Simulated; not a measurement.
The system is Te2Mo.

```
Te Mo
1.0
     6.34645    0.00000    0.00000
     0.00000    3.49422    0.00000
    -0.54903    0.00000   14.85616
Te Mo
8 4
Direct
  0.06309 0.50000 0.40139
  0.93626 0.00000 0.59892
  0.56720 0.00000 0.36206
  0.43254 0.50000 0.63827
  0.09105 0.00000 0.13792
  0.90945 0.50000 0.86175
  0.58109 0.50000 0.09855
  0.41935 0.00000 0.90115
  0.31969 0.00000 0.50683
  0.67978 0.50000 0.49352
  0.18149 0.50000 0.00653
  0.81900 0.00000 0.99309
```

The cell is a database's computed one.

| Item | Value |
| --- | --- |
| Program | unnamed code |
| Task | relaxation of cell and atoms |
| Functional | RPBE |
| Dispersion | D3(BJ) |
| Potentials or basis | built-in PAW |
| Cutoff | 420 eV (not typed: the program's choice for these potentials) |
| k mesh | 3 × 6 × 2 |
| Occupations | fermi-dirac, width 0.05 eV |
| Spin | no spin polarisation |

At the start: volume 27.45 Å³/atom.

**Question.** How do energy, volume and symmetry change on relaxing?

**Answer.** It ends after 11 steps and the volume is 18.88 Å³/atom (-31.2 %); space group P2_1/m (No. 11, to 0.05 Å).

The path:
| step | energy change (eV) | largest force (eV/Å) | volume (Å³) |
| --- | --- | --- | --- |
| 1 | 0.0000 | 1.1872 | 329.45 |
| 2 | -2.8562 | 1.5323 | 292.73 |
| 3 | -4.3494 | 0.8707 | 267.27 |
| 4 | -5.5413 | 0.6956 | 244.30 |
| 5 | -6.2094 | 0.4550 | 232.28 |
| 6 | -6.6753 | 0.4468 | 227.95 |
| 7 | -6.8140 | 0.3381 | 226.98 |
| 8 | -6.8466 | 0.0487 | 226.50 |
| 9 | -6.8479 | 0.0118 | 226.54 |
| 10 | -6.8480 | 0.0031 | 226.57 |
| 11 | -6.8317 | 0.0027 | 226.57 |

Final structure:
```xyz
12
Lattice="5.9421 0.0000 -0.2408 0.0000 3.1621 0.0000 -1.0777 0.0000 12.1022" Properties=species:S:1:pos:R:3 pbc="T T T"
Te   -0.2301    1.5810    4.6104
Te    5.0946    0.0000    7.2510
Te    2.8476    0.0000    3.8668
Te    2.0168    1.5810    7.9945
Te    0.4207    0.0000    2.0454
Te    4.4437    1.5810    9.8160
Te    3.4575    1.5810    1.2904
Te    1.4069    0.0000   10.5710
Mo    1.3319    0.0000    6.0280
Mo    3.5325    1.5810    5.8333
Mo    1.1085    1.5810    0.0839
Mo    3.7559    0.0000   11.7775
```

Caveat: the volume moved by over 15 %; the plane-wave basis is chosen anew once the cell has moved, so the energies of steps on either side of that aren't comparable; the PAW data sets come from PBE, with cores solved anew for the run's functional, which leaves a small shift of forces and pressure.

Run time: the RPBE+D3(BJ) cell relaxation behind this (12 atoms in its input) needed 4 min of wall time on 4 threads of Arm Neoverse V2, with a peak memory of 1.2 GiB. Launch command: `dft run input.yaml --threads 4 --pin off --max-ram 11264MiB --backend cpu --events-out ev --progress --plain --runs-dir out`. The host was shared with other jobs. The program was a development build.
